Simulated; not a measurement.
# Point defect: Pd on a Si site in Si

Method: DFT PBE, scalar-relativistic, plane waves, PAW. (420 eV cutoff, 2×2×2 k-mesh, Gaussian smearing of 0.01 eV, collinear spin in charge +1, -1 alone)

Host crystal, relaxed:

```
Si
1.0
     0.00000    2.73505    2.73505
     2.73505    0.00000    2.73505
     2.73505    2.73505    0.00000
Si
2
Direct
  0.75000 0.75000 0.75000
  0.50000 0.50000 0.50000
```

Supercell of 54 atoms, rows in host cell vectors: 0 3 0; 0 0 3; 3 0 0. Atoms relax at the host's cell from a start displaced at random by 0.06 Å near the defect, so other minima may exist. The cell is small, so energies carry finite-size errors of tenths of an eV. The host's Kohn–Sham gap is 0.61 eV. Atoms are taken from and returned to the elements' standard states. Charged cells are corrected for image charges with the computed static dielectric tensor (mean 13.0) and aligned with the host's potential at far atoms (alignment terms reach 0.12 eV; the program doubts the alignment in some charges, where it is up to 0.12 eV). No band-filling term is added, and the Fermi level counts from the host's valence band top.

Starting moments were lost in some runs.

Defect: Pd on a Si site at (0.750, 0.750, 0.750) of the host cell.

Task: What is the formation energy of the neutral defect?

Result: 0.31 eV.

Task: Does the neutral defect carry a moment, and how do its surroundings relax?

Result: The neutral run had no spin polarisation, so a moment wasn't tested. The nearest neighbours before are 4 Si at 2.37 Å; after relaxation the atoms near the site are 4 Si at 2.37 Å; the largest move is 0.03 Å.

Task: Charges +2, +1, 0, -1 were computed. Which is stable where in the gap?

Result: Among the charges computed the stable one is 0 at the valence band top and stays so across the gap. In charge +2, -1 the extra carrier would gain by moving to a band edge of the host, so it isn't bound in the gap. In charge +2, +1, 0, -1 the cell has partly filled bands: a level of the defect may be part filled, the carrier may sit in the host's bands, or levels may cross between the k points, so transitions that involve it are doubtful. Levels between neighbouring charges: (+2/+1) -0.65 eV, (+1/0) -0.10 eV, (0/-1) 0.76 eV.

Cost: 5 runs of about 53 core-minutes in all, on Intel Xeon Platinum 8375C (Ice Lake) (shared hosts).